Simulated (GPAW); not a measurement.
## HoPd in GPAW: convergence with bands over the usual count

Input of the first run (bands over the usual count 0.72); the others differ in this setting and in those tied to it:

File run.py:

```python
from ase import Atoms
from ase.dft.bandgap import bandgap
from ase.io import write
from ase.units import GPa
from gpaw import GPAW, PW

atoms = Atoms(['Ho', 'Pd'],
              cell=[[3.467, 0.0, 0.0],
                    [0.0, 3.467, 0.0],
                    [0.0, 0.0, 3.467]],
              scaled_positions=[[0.0, 0.0, 0.0],
                                [0.5, 0.5, 0.5]],
              pbc=True)
atoms.set_initial_magnetic_moments([4.0, 0.0])

calc = GPAW(mode=PW(800),
            xc='PBE',
            kpts={'size': (6, 6, 6), 'gamma': True},
            occupations={'name': 'fermi-dirac', 'width': 0.05},
            nbands=25,
            convergence={'density': 1e-05, 'energy': 1e-05},
            maxiter=100,
            txt='gpaw.txt')
atoms.calc = calc
energy = atoms.get_potential_energy()
forces = atoms.get_forces()
stress = atoms.get_stress()
calc.write('gs.gpw')
write('result.traj', atoms)
print(f'Energy: {energy:.6f} eV')
print('Forces (eV/A):')
print(forces.round(4))
print('Stress (GPa):', (stress / GPa).round(3))
print('Moments:', calc.get_magnetic_moments().round(3))
print('Fermi level:', round(calc.get_fermi_level(), 4), 'eV')
print(f'Gap: {bandgap(calc)[0]:.4f} eV, direct: {bandgap(calc, direct=True)[0]:.4f} eV')
```

Potentials or basis: GPAW PAW data sets (gpaw-data 1.2.1), pw.

Launch:

```sh
$ OMP_NUM_THREADS=1 python run.py
```

Hardware: 1 thread of Intel(R) Xeon(R) Platinum 8488C (Sapphire Rapids) (shared host).

| bands over the usual count | energy less the tightest run, at zero smearing (meV/atom) | SCF cycles | CPU time (s) | peak memory (GiB) |
| --- | --- | --- | --- | --- |
| 0.72 | 0.00 | 17 | 47 | 0.23 |
| 0.8 | 0.00 | 17 | 52 | 0.23 |
| 0.9 | 0.00 | 17 | 63 | 0.24 |
| 1 | 0.00 | 17 | 64 | 0.24 |
| 1.3 | 0.00 | 17 | 82 | 0.26 |
| 1.7 | 0.00 | 16 | 99 | 0.27 |
| 2.5 | 0.00 | 16 | 150 | 0.32 |

Against the tightest run, the energy stays within 1 meV/atom from 0.72 on. The tightest run that finished is the yardstick and may itself not be fully converged.

Caveat, for the tightest run too: one-centre terms of the f shell are cut off; the magnetic or orbital state may not be the lowest; spin-orbit coupling is left out, which moves the levels of the heavy elements; without U or exact exchange the f levels are misplaced, which can close gaps and shift moments and volumes. The state reached can hang on the start; a lower one may exist.
